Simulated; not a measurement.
# Bands of ZrS

```
CELL_PARAMETERS angstrom
3.58774 0.00000 0.00000
0.00000 3.58774 0.00000
0.00000 0.00000 5.59907
ATOMIC_POSITIONS crystal
Zr 0.00000 0.50000 0.81686
Zr 0.50000 0.00000 0.18314
S 0.00000 0.50000 0.30192
S 0.50000 0.00000 0.69808
```

Atom numbers follow the list: Zr1, Zr2, S3, S4.

Structure from Materials Project entry mp-7859 (possibly hypothetical), not relaxed further.

Computed with an electronic-structure code, DFT, PBE, all-electron LAPW, scalar-relativistic.

Sampling and basis: a Γ-centred 10×10×7 k mesh, Fermi–Dirac smearing of 0.05 eV, basis error target 1 meV/atom, no spin polarisation.

Points in fractions of the reciprocal vectors of this cell: Γ (0, 0, 0), X (0, 0.5, 0), M (0.5, 0.5, 0), Z (0, 0, 0.5), R (0, 0.5, 0.5), A (0.5, 0.5, 0.5). The path joins them by straight lines in the order Γ–X–M–Γ–Z–R–A–Z–X; legs that retrace an earlier one aren't tabulated. Energies are in eV from the Fermi level.

(1) Metal or insulator at this level of theory?

(2) Tabulate bands 38 to 45, counted from the lowest band of the run, along the path.

Results:

(1) No gap opens: metallic or semimetallic.

(2) 
```csv
k (1/Å),point,band 38,band 39,band 40,band 41,band 42,band 43,band 44,band 45
0.00,Γ,-3.56,-3.18,-3.16,-3.16,-0.98,-0.14,-0.14,0.09
0.22,,-3.91,-3.59,-3.50,-2.44,-0.47,-0.46,-0.34,0.71
0.44,,-4.54,-4.30,-3.75,-1.30,-0.55,-0.35,0.43,0.56
0.66,,-4.88,-4.81,-4.30,-0.37,-0.16,0.21,0.39,1.26
0.88,X,-5.01,-4.92,-4.92,0.06,0.06,0.58,0.58,0.96
1.09,,-5.28,-4.55,-4.55,-0.90,-0.90,0.70,0.70,1.95
1.31,,-5.21,-4.30,-4.30,-1.86,-1.86,0.96,0.96,2.60
1.53,,-4.81,-4.35,-4.35,-2.27,-2.27,1.26,1.26,2.94
1.75,M,-4.59,-4.48,-4.48,-2.30,-2.30,1.38,1.38,2.88
2.06,,-4.58,-4.53,-4.34,-2.25,-2.01,1.14,1.23,2.51
2.37,,-5.43,-4.27,-4.04,-2.05,-0.45,0.98,1.07,1.28
2.68,,-4.52,-3.69,-3.46,-2.26,-0.23,-0.14,0.05,0.47
2.99,Γ,-3.56,-3.18,-3.16,-3.16,-0.98,-0.14,-0.14,0.09
3.13,,-3.84,-3.14,-3.10,-3.10,-1.05,-0.10,-0.10,0.11
3.27,,-4.25,-3.05,-2.99,-2.99,-1.24,0.01,0.01,0.16
3.41,,-4.35,-2.94,-2.91,-2.91,-1.45,0.14,0.14,0.21
3.55,Z,-4.39,-2.89,-2.88,-2.88,-1.54,0.19,0.19,0.24
3.77,,-4.16,-3.91,-3.30,-2.06,-0.95,0.11,0.13,0.53
3.99,,-4.91,-4.13,-4.09,-1.16,0.10,0.27,0.36,1.23
4.21,,-5.15,-4.75,-4.44,-0.52,0.53,0.78,0.88,1.68
4.43,R,-5.12,-4.98,-4.98,-0.11,-0.11,1.54,1.54,1.80
4.65,,-5.17,-4.88,-4.88,-0.56,-0.56,1.70,1.70,2.09
4.86,,-4.99,-4.96,-4.96,-1.22,-1.22,1.64,1.64,2.65
5.08,,-5.29,-4.62,-4.62,-1.66,-1.66,2.04,2.04,2.92
5.30,A,-5.56,-4.43,-4.43,-1.81,-1.81,2.48,2.48,3.10
5.61,,-5.06,-4.91,-4.43,-1.65,-1.34,1.87,2.27,2.49
5.92,,-5.17,-4.63,-4.32,-1.26,0.11,1.11,1.32,1.54
6.23,,-4.20,-4.10,-3.86,-1.52,-0.47,0.06,0.38,0.85
6.54,Z,-4.39,-2.89,-2.88,-2.88,-1.54,0.19,0.19,0.24
6.80,,-4.13,-3.88,-3.32,-2.13,-0.87,-0.01,0.02,0.61
7.06,,-4.77,-4.15,-3.91,-1.33,-0.22,-0.20,0.42,1.30
7.32,,-4.95,-4.78,-4.29,-0.62,-0.05,0.38,0.59,1.23
7.58,X,-5.01,-4.92,-4.92,0.06,0.06,0.58,0.58,0.96
```

The run behind this (4 atoms in its input) needed 87 s (wall time) on one thread (processor not recorded). The program was a development build.
